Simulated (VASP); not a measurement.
NiH, 2 atoms in the cell. The structure is cubic, space group Fm-3m (No. 225). Conventional cell: a = 3.727 Å, b = 3.727 Å, c = 3.727 Å, α = 90.00°, β = 90.00°, γ = 90.00°. Ni (site symmetry m-3m) is surrounded by 6 H at 1.86 Å. H (site symmetry m-3m) is surrounded by 6 Ni at 1.86 Å. The cell comes from a database or a generator and needn't be the stable form of this composition.

```yaml
Program: VASP 6.6.1
Task: phonons
Functional: PBE
Potentials_or_basis: VASP PAW PBE potentials, release 64 (Ni, H)
Cutoff: 520 eV
k_mesh: 20 × 20 × 20
Occupations: fermi-dirac, width 0.15 eV
Spin: no spin polarisation
Dipole_correction: no
Further_INCAR_settings: ALGO = Fast; EDIFF = 1e-08; NBANDS = 12; IBRION = 8; NSW = 1
```

Potentials or basis: VASP PAW PBE potentials, release 64 (Ni, H).

Command:

```console
$ cat potpaw_PBE.64/Ni/POTCAR potpaw_PBE.64/H/POTCAR > POTCAR
$ mpirun -np 1 vasp_std > vasp.out
```

Hardware: 1 thread of AMD EPYC 9R45 96-Core Processor (Zen 5) (shared host).

**Question.** How long does it take, and how much memory?

**Answer.** Run time: 2.7 min on 1 thread of AMD EPYC 9R45 96-Core Processor (Zen 5) (shared host), peak memory 0.33 GiB. Counts: scf iterations 41, k points 256.
